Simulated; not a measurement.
**How much do the gradients of CaBr2 with hydrogen replacing Br depend on the method?**

Cell: a supercell of CaBr2 (space group Pnnm) built from a computed structure from the Materials Project (it need not be an observed phase), with the ions relaxed around the defect (PBE).

```cif
data_Ca8HBr15
_symmetry_space_group_name_H-M 'Cm'
_symmetry_Int_Tables_number 8
_cell_length_a 19.1807
_cell_length_b 8.7315
_cell_length_c 13.3099
_cell_angle_alpha 90.000
_cell_angle_beta 133.941
_cell_angle_gamma 90.000
loop_
_atom_site_label
_atom_site_type_symbol
_atom_site_symmetry_multiplicity
_atom_site_Wyckoff_symbol
_atom_site_fract_x
_atom_site_fract_y
_atom_site_fract_z
Ca1 Ca 2 a 0.0193 0.0000 0.0041
Ca2 Ca 2 a 0.9976 0.5000 0.9985
Ca3 Ca 2 a 0.4969 0.0000 0.4926
Ca4 Ca 2 a 0.0041 0.0000 0.5060
Ca5 Ca 4 b 0.7585 0.7758 0.9985
Ca7 Ca 4 b 0.2489 0.7495 0.4973
H H 2 a 0.8071 0.0000 0.9870
Br10 Br 2 a 0.8332 0.5000 0.9662
Br11 Br 2 a 0.3309 0.0000 0.4638
Br12 Br 2 a 0.8329 0.0000 0.4665
Br13 Br 2 a 0.6633 0.0000 0.0331
Br14 Br 2 a 0.6769 0.5000 0.0296
Br15 Br 2 a 0.6709 0.5000 0.5370
Br16 Br 2 a 0.1659 0.5000 0.5291
Br17 Br 4 b 0.9195 0.7562 0.3025
Br19 Br 4 b 0.4124 0.7437 0.8024
Br21 Br 4 b 0.5848 0.7565 0.6979
Br23 Br 4 b 0.0764 0.7561 0.1948
```

One atom of each set is listed; the run and its k-mesh use a cell of 24 atoms with edges of 10.54, 10.54, 10.54 Å.

First run. Level of theory: DFT, PBE, plane waves and PAW, scalar-relativistic, 420 eV cutoff, Γ-centred 3×3×3 k-points, Fermi–Dirac smearing 0.01 eV.

```
site  V_zz (10²¹ V/m²)     η
 Ca1              1.74  0.46
 Ca5             -2.49  0.33
   H              0.36  0.43
Br10            -11.97  0.02
Br11            -11.68  0.48
Br12            -11.94  0.49
Br13            -11.09  0.73
Br14            -11.69  0.27
Br15            -12.12  0.48
Br16            -11.73  0.51
Br17            -11.76  0.49
Br19            -12.01  0.52
Br21            -11.36  0.50
Br23            -11.07  0.50
```

Second run. The same atoms and settings, except that the functional is r2SCAN and the cutoff is 500 eV.

(1) Given the first result, estimate the second.

Answers

(1) 

```
site    V_zz     η  change of V_zz
 Ca1    1.75  0.45           +0.01
 Ca5   -2.40  0.36           +0.09
   H    0.37  0.42           +0.01
Br10  -10.96  0.12           +1.01
Br11  -10.67  0.44           +1.01
Br12  -10.96  0.45           +0.98
Br13  -10.15  0.68           +0.94
Br14  -10.72  0.18           +0.97
Br15  -11.21  0.44           +0.91
Br16  -10.74  0.47           +0.99
Br17  -10.82  0.45           +0.94
Br19  -10.91  0.49           +1.10
Br21  -10.36  0.47           +1.00
Br23  -10.09  0.47           +0.98
```

The largest change of V_zz is on Br19, from -12.01 to -10.91. In per cent, |V_zz| changes by -4 to +1 on Ca, -9 to -7 on Br (all sites that start above 0.5). The table leaves out 4 of the 18 sites, with |V_zz| up to 1.07; their tensors move by 0.03 at most along any direction. The statements above cover all sites.

The defect repeats with the cell of 24 atoms, so it feels its images: sites between two images don't show the values beside a lone defect, and zeros or small values of η there can come from the images' arrangement. Br and Ca carry a gradient in the pure host already, so the values there aren't the defect's effect alone. The relaxation keeps the site symmetry m of the start, so the impurity can move only within its mirror plane; a start off the site could end lower.

Timing: of two timed runs behind this (inputs of 24 atoms), the shorter took 3.2 min of wall time and the longer 9 min, on one thread of Intel Xeon Platinum 8488C (Sapphire Rapids). Launch command: `dft run input.yaml --threads 1 --pin off --max-ram 3072MiB --backend cpu --events-out ev --progress --plain --runs-dir out`. The machines were shared with other jobs. The program was a development build.
